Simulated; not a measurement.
## Time and memory for FeBiO3

```yaml
crystal:
  lattice:
    - [2.7847129561, 1.6077547748, 2.2975620489]
    - [-2.7847129561, 1.6077547748, 2.2975620489]
    - [0.0, -3.2155095497, 2.2975620489]
  atoms:
    - { symbol: Fe, position: [0.5, 0.5, 0.5], spin: 5.0 }
    - { symbol: Bi, position: [0.0, 0.0, 0.0] }
    - { symbol: O, position: [0.0, 0.5, 0.5] }
    - { symbol: O, position: [0.5, 0.0, 0.5] }
    - { symbol: O, position: [0.5, 0.5, 0.0] }
magnetization:
  spin_polarized: true
kpoints:
  mp_grid: { grid: [12, 12, 12] }
scf:
  occupations: { method: fermi_dirac, width: 0.05 }
hamiltonian:
  xc: pbe
  pseudopotentials: { kind: paw }
output:
  forces: true
  stress: true
  populations: true
  efg:
    quadrupole_moments_barn: { Fe: 0.16, Bi: -0.516, O: -0.02558 }
    contact_densities: true
relax:
  f_tol: 0.02
  max_steps: 60
```

The quadrupole moment typed for Fe is that of the 14.4 keV Mössbauer state of ⁵⁷Fe; the ground state has I = 1/2 and no quadrupole moment.

```sh
dft run input.yaml --threads 1 --pin off --max-ram 3072MiB --backend cpu --events-out ev --progress --plain --runs-dir out
```

It runs on 1 thread of Intel Xeon 6975P-C (Granite Rapids) (x86_64; 16 cores open to the job, memory cap 3.0 GiB, no GPU), a shared host with a load of 0.6 a core.

Task: How much time and memory should be set aside?

Result: About 57 s of wall time (57 s of CPU time) and 0.96 GiB. The run holds 49 valence electrons in 33 bands, about 1213 plane waves a k-point and 189 irreducible k-points, and took 14 SCF iterations, over 1 ionic steps. Times on a shared host vary by tens of per cent.
